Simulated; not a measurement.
SrNbO3:

```
CELL_PARAMETERS angstrom
4.06969 0.00000 0.00000
0.00000 4.06969 0.00000
0.00000 0.00000 4.06969
ATOMIC_POSITIONS crystal
Nb 0.00000 0.00000 0.00000
Sr 0.50000 0.50000 0.50000
O 0.50000 0.00000 0.00000
O 0.00000 0.00000 0.50000
O 0.00000 0.50000 0.00000
```

The cell comes from a database or a generator and needn't be the stable form of this composition.

Base run:

```yaml
Program: an electronic-structure code
Functional: PBEsol
Potentials_or_basis: built-in PAW
Cutoff: "420 eV (not typed: the program's choice for these potentials)"
k_mesh: 7 × 7 × 7
Occupations: fermi-dirac, width 0.05 eV
Spin: no spin polarisation
Hubbard_terms: Nb d U = 2 eV
```

Its results: band gap on the k mesh none (metal or under the smearing width); pressure -6.3 GPa.

Task: After a change of settings the same cell gave: band gap on the k mesh none (metal or under the smearing width); pressure -5.4 GPa. Which change was it?
A. hubbard terms from Nb d U = 2 eV to Nb d U = 1 eV
B. hubbard terms from Nb d U = 2 eV to none; hubbard projectors from ortho-atomic (the default) to none
C. hubbard terms from Nb d U = 2 eV to Nb d U = 5 eV

Result: C.

Caveats: an odd number of electrons without spin polarisation forces a metal; a magnetic or distorted state may lie lower; U without spin polarisation on a metal has little footing; the PAW data sets come from PBE, with cores solved anew for the run's functional, which leaves a small shift of forces and pressure.

Timing: 8 timed runs behind this (inputs of 5 atoms) needed 7.7 to 14 s of wall time each (median 12 s), on 2 threads of Intel Xeon at 2.5 GHz (Skylake/Cascade Lake). Launch command: `dft run input.yaml --threads 2 --pin off --max-ram 5632MiB --backend cpu --events-out ev --progress --plain --runs-dir out`. The hosts were shared, and the program was a development build.
